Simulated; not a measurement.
**YbMn2Sb2 (P-3m1): equation of state**

One table from this session's results is given with a row withheld; the runs are named, their logs left out.

Method: DFT PBE, scalar-relativistic, plane waves, PAW.

5 further runs of the same task are left out: 5 that didn't finish. Runs told in other sessions of the task aren't counted.

### The system as given

The structure is trigonal, space group P-3m1 (No. 164). Conventional cell: a = 4.443 Å, b = 4.443 Å, c = 7.279 Å, α = 90.00°, β = 90.00°, γ = 120.00°. Yb (site symmetry -3m) is surrounded by 6 Sb at 3.15 Å. Mn (site symmetry 3m) has 4 Sb at 2.65 to 2.74 Å in its first shell of neighbours. Around Sb (site symmetry 3m) lie 4 Mn at 2.65 to 2.74 Å and 3 Yb at 3.15 Å.

Structure file:

```
CELL_PARAMETERS angstrom
4.44260 0.00000 0.00000
-2.22130 3.84740 0.00000
0.00000 0.00000 7.27949
ATOMIC_POSITIONS crystal
Yb 0.00000 0.00000 0.00000
Mn 0.33333 0.66667 0.61667
Mn 0.66667 0.33333 0.38333
Sb 0.33333 0.66667 0.25226
Sb 0.66667 0.33333 0.74774
```

An earlier run at PBE left this cell at 24.885 Å³/atom and -0.03 GPa (8×8×4 mesh). The large moments point both ways and cancel.

Volume factors to run: 0.980, 1.020, 0.960, 1.040, 1.070, 1.100, 0.945.

The first run:

The input, input.yaml:

```yaml
crystal:
  lattice:
    - [4.4127784836, 0.0, 0.0]
    - [-2.2063892418, 3.8215782681, 0.0]
    - [0.0, 0.0, 7.2306333137]
  atoms:
    - { symbol: Yb, position: [0.0, 0.0, 3.64e-08] }
    - { symbol: Mn, position: [0.3333333333, 0.6666666667, 0.6166670256], spin: 4.13 }
    - { symbol: Mn, position: [0.6666666667, 0.3333333333, 0.3833329685], spin: -4.13 }
    - { symbol: Sb, position: [0.3333333333, 0.6666666667, 0.2522586293] }
    - { symbol: Sb, position: [0.6666666667, 0.3333333333, 0.7477413401] }
basis:
  ecutwfc: 420
  ecutrho_ratio: 4
kpoints:
  mp_grid: { grid: [8, 8, 4] }
hamiltonian:
  xc: pbe
scf:
  occupations: { method: gaussian, width: 0.05 }
output:
  forces: true
  stress: true
  eigenvalues: true
  populations: true
magnetization:
  spin_polarized: true
relax:
  f_tol: 0.01
  max_steps: 40
  cell: { stress_tol: 0.1, fix: [volume] }
```

Started as:

```sh
> dft run input.yaml --threads 4 --pin off --max-ram 7168MiB --backend cpu --events-out ev --progress --plain --runs-dir out
```

Steps of the session up to this table: Volume × 0.980; Scaling the volume by 1.020; Volume × 0.960; Scaling the volume by 1.040; At 1.070 of the relaxed volume; Volume × 1.100; Scaling the volume by 0.945.

One table of the session follows, with a row left open; its other results are not shown here.

It belongs to the step «The fit». 

| volume (Å³/atom) | energy (meV/atom) | pressure (GPa) | moment of atom 2 (μB) |
| --- | --- | --- | --- |
| 23.516 | 11.45 | 2.84 | 3.63 |
| 23.889 | ? | ? | ? |
| 24.387 | 1.36 | 0.92 | 3.71 |
| 24.885 | 0.00 | -0.03 | 3.76 |
| 25.383 | 1.46 | -0.90 | 3.80 |
| 25.880 | 5.46 | -1.67 | 3.84 |
| 26.627 | 15.68 | -2.70 | 3.89 |
| 27.373 | 30.37 | -3.59 | 3.94 |

Estimate the missing values for volume (Å³/atom) = 23.889.

Worked estimate for «energy (meV/atom)». A straight line through the neighbours (23.516, 11.45) and (24.387, 1.36) gives 11.45 + (1.36 − 11.45) × (23.889 − 23.516) / (24.387 − 23.516) = 7.13; a parabola fitted to 3 rows on both sides gives 5.93.

As computed: energy (meV/atom): 5.84; pressure (GPa): 1.98; moment of atom 2 (μB): 3.67. In «energy (meV/atom)» the line misses by +1.29 and the parabola by +0.09.

Caveats from the session: Warnings in the runs' records: stability check not made.

Run times: 8 of the runs behind this (inputs of 5 atoms) took 90 s to 2.2 min of wall time each (median 1.7 min), on 4 threads of Arm Neoverse V1. The hosts were shared, and the program was a development build.
